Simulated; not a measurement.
YBi2IO4, a database entry at a rescaled volume

```
Bi Y I O
1.0
     3.89849    0.00000    0.00000
     0.00000    3.89849    0.00000
     0.00000    0.00000    9.55393
Bi Y I O
2 1 1 4
Cartesian
  1.9492 1.9492 7.0833
  1.9492 1.9492 2.4706
  0.0000 0.0000 0.0000
  0.0000 0.0000 4.7770
  1.9492 0.0000 8.1973
  0.0000 1.9492 8.1973
  1.9492 0.0000 1.3567
  0.0000 1.9492 1.3567
```

Level: PBE, no spin polarisation; 420 eV; 7×7×3 Γ-centred mesh; fermi-dirac occupations (width 0.1 eV); the program, fixed geometry.

What is the formation energy?

-1.90 eV an atom against the elements' usual phases (free molecules for gases, crystals otherwise, with no correction for O₂ or N₂), so it is bound against them; other compounds may still compete. Relaxing would lower it.

What do density and ELF say about some of the short contacts?

Bi–O at 2.25 Å: least valence density 0.54 e/Å³ and ELF 0.25 there. Y–O at 2.37 Å: least valence density 0.34 e/Å³ and ELF 0.15 there. I–Bi at 3.59 Å: least valence density 0.10 e/Å³ and ELF 0.14 there, a closed-shell (ionic or weak) contact. Both are smooth PAW fields, read partly inside the augmentation spheres.

What does the stress say?

The pressure is 3.5 GPa (compression positive), so with the atoms held at these fractions the cell would first expand.

Is there a gap, and of what kind?

The gap is 1.55 eV, indirect (the least direct gap found is 1.99 eV).

How is the charge shared?

Bader charges in e: Y +2.23, Bi +1.72, I -0.60, O -1.27. In the mean Y gives up most and O takes most.

Origin: a database entry at a rescaled volume. Caveats: no spin-orbit coupling, which can shift this gap by tenths of an eV.

Time and hardware: the run behind this (8 atoms in its input) took 98 s of wall time on one thread (processor not recorded). The program was a development build.
